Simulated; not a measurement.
## AlN: the change of energy above lowest point with volume scale

All results are calculated. Free energy against uniform scaling of the volume at fixed shape and fractions; periodic cell, basis, potentials, k mesh and filling as listed.

The cell before it is scaled or strained (space group Fm-3m, No. 225):
```
AlN
1.0
      0.0000     1.9690     1.9690
      1.9690     0.0000     1.9690
      1.9690     1.9690     0.0000
Al N
1 1
Direct
  0.00000 0.00000 0.00000
  0.50000 0.50000 0.50000
```

Settings of every row: functional PBE; dispersion none; potentials all-electron LAPW; k mesh 8x8x8; k shift 0x0x0; occupations fixed; smearing width 0 eV; spin none; basis error target 0.002 eV/atom.

Limits: minimum outside the range.

```csv
row,volume scale,V (Å³/atom),energy above lowest point (meV/atom)
1,0.92,7.023,245.4
2,0.96,7.328,?
3,1,7.634,66.3
4,1.04,7.939,21.5
5,1.08,8.244,0
```

Question: what energy above lowest point should row 2 give?

Worked fit of energy above lowest point. Take u = (V_r/V)^(2/3) − 1 with V_r = 7.7865 Å³ an atom, which is twice the finite (Eulerian) strain; such expansions in the strain, on which the Birch-Murnaghan equation of state is built, carry the rest volume and the bulk modulus. The shown rows have u = 0.07122, 0.01327, -0.01285, -0.03735. Least squares give energy above lowest point = 40.75 + 1704.6 × u + 16413 × u² meV/atom; a straight line predicts inner rows, each left out in turn, worse (root mean square 29 against 0.11 meV/atom). The rows lie off it by 0.0, 0.0, -0.1, 0.0. The withheld row has u = 0.04129, so the fit gives 40.75 + 1704.6 × (0.04129) + 16413 × (0.04129)² = 139.1 meV/atom.

The calculation gave 139.1 meV/atom. The fit meets it to the printed digit.

Time and hardware: 5 timed runs behind this (inputs of 2 atoms) took 4.1 to 4.3 s of wall time each (median 4.3 s), on one thread of Arm Neoverse N1. The hosts were shared with other jobs. The program was a development build.
